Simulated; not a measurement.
# Zr3Cu: what symmetry allows forces and stress to be

```
Zr Cu
1.0
     4.02364    0.01496    0.15129
     0.01496    4.02364    0.15129
     0.15129    0.15129    4.41167
Zr Cu
3 1
Cartesian
  1.9416 1.9416 -0.0271
  2.0929 0.0479 2.3793
  0.0479 2.0929 2.3793
  0.1075 0.1075 -0.0173
```

All numbers below come from DFT PBE, scalar-relativistic, plane waves, PAW.

Settings: cutoff 420 eV, Γ-centred mesh 10×10×8 on the computed 4-atom cell, Gaussian smearing of 0.10 eV; no spin polarisation.

This distorted cell has space group Cm, with 2 operations.

Q: Without a calculation: in which directions can each atom feel a force?

A: A force must be left unchanged by every operation that keeps its atom in place, so it lies in the space that those operations leave fixed. Atoms that the group maps onto each other feel forces of one size.
```csv
atom,site symmetry,operations at the site,equivalent to atom,allowed force (Cartesian)
Zr1,m,2,1,"in the plane normal to (0.71, -0.71, 0.00)"
Zr2,1,1,2,any direction
Zr3,1,1,2,any direction
Cu4,m,2,4,"in the plane normal to (0.71, -0.71, 0.00)"
```

That leaves 7 independent force components of 12, tied by 2 conditions that the forces sum to zero, so 5 remain. A relaxation in this cell that keeps the symmetry moves the atoms in these directions alone.

Q: And the stress tensor?

A: It must be invariant under the point group, which leaves 4 independent components: xx = yy, yz = xz.

Q: Do the computed values obey this?

A: Yes. Forces (eV/Å):
```
Zr1  0.431  0.431  3.131
Zr2 -0.051  0.552 -1.840
Zr3  0.552 -0.051 -1.840
Cu4 -0.931 -0.931  0.549
```

Stress (GPa, compression positive, xx yy zz yz xz xy): 20.13 20.13 14.34 -3.43 -3.43 -0.33. The program imposes the same operations on density, forces and stress, so this confirms the analysis and is no independent test of the calculation.

The PBE single point behind this (4 atoms in its input) took 29 s on one thread (processor not recorded). The program was a development build.
